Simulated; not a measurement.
(100) slab cut from the bulk of InSb, 15 Å of vacuum:

```yaml
crystal:
  lattice:
    - [4.69155, 0.00000, 0.00000]
    - [0.00000, 4.69155, 0.00000]
    - [0.00000, 0.00000, 24.95227]
  atoms:
    - { symbol: In, position: [0.50000, 0.50000, 0.30057] }
    - { symbol: Sb, position: [0.50000, 0.00000, 0.36705] }
    - { symbol: In, position: [0.00000, 0.00000, 0.43352] }
    - { symbol: Sb, position: [0.00000, 0.50000, 0.50000] }
    - { symbol: In, position: [0.50000, 0.50000, 0.56648] }
    - { symbol: Sb, position: [0.50000, 0.00000, 0.63295] }
    - { symbol: In, position: [0.00000, 0.00000, 0.69943] }
```

The calculation used DFT PBE, scalar-relativistic, plane waves, PAW. Cutoff 420 eV; k points 8×8×1 on the computed 7-atom cell (Γ-centred); Gaussian smearing, width 0.10 eV; no spin polarisation. The cell repeats along c with a dipole correction in the vacuum.

This base run converges in 10 iterations with a largest force of 0.561 eV/Å and a work function of 4.24 eV on the top face.

One setting at a time is then changed, some of them on purpose to poor values; changes count from the base run, energies are extrapolated to zero smearing, atoms stay where they are, and risky runs are capped at 50 to 100 iterations. The slab isn't stoichiometric (In4Sb3).

(1) What happens with the slab thickened to 11 atoms (same faces, atoms at the bulk's places)?

(2) What happens with field of -0.3 V/Å along c?

(3) What happens with k mesh 4×4×1?

(4) What happens with occupations cold 0.2 eV?

(5) What happens with n_extra_bands = 1?

Spin-orbit coupling is left out, which matters for the bands of heavy elements.

## Answers

(1) It converges in 10 iterations; Δφ top (eV) +0.04, largest force (eV/Å) 0.578.

(2) It converges in 13 iterations; ΔE (meV/atom) -10.2, largest force (eV/Å) 0.578, largest change of a force (eV/Å) 0.018.

(3) It converges in 10 iterations; ΔE (meV/atom) +14.8, Δφ top (eV) -0.03, largest force (eV/Å) 0.489, largest change of a force (eV/Å) 0.098.

(4) It converges in 9 iterations; ΔE (meV/atom) -1.1, Δφ top (eV) -0.01, largest force (eV/Å) 0.553, largest change of a force (eV/Å) 0.009.

(5) It converges in 9 iterations; ΔE (meV/atom) 0.0, Δφ top (eV) 0.00, largest force (eV/Å) 0.561, largest change of a force (eV/Å) 0.000.

Cost: 8 runs of about 6.1 core-minutes in all, on Intel Xeon 6975P-C (Granite Rapids) (shared hosts).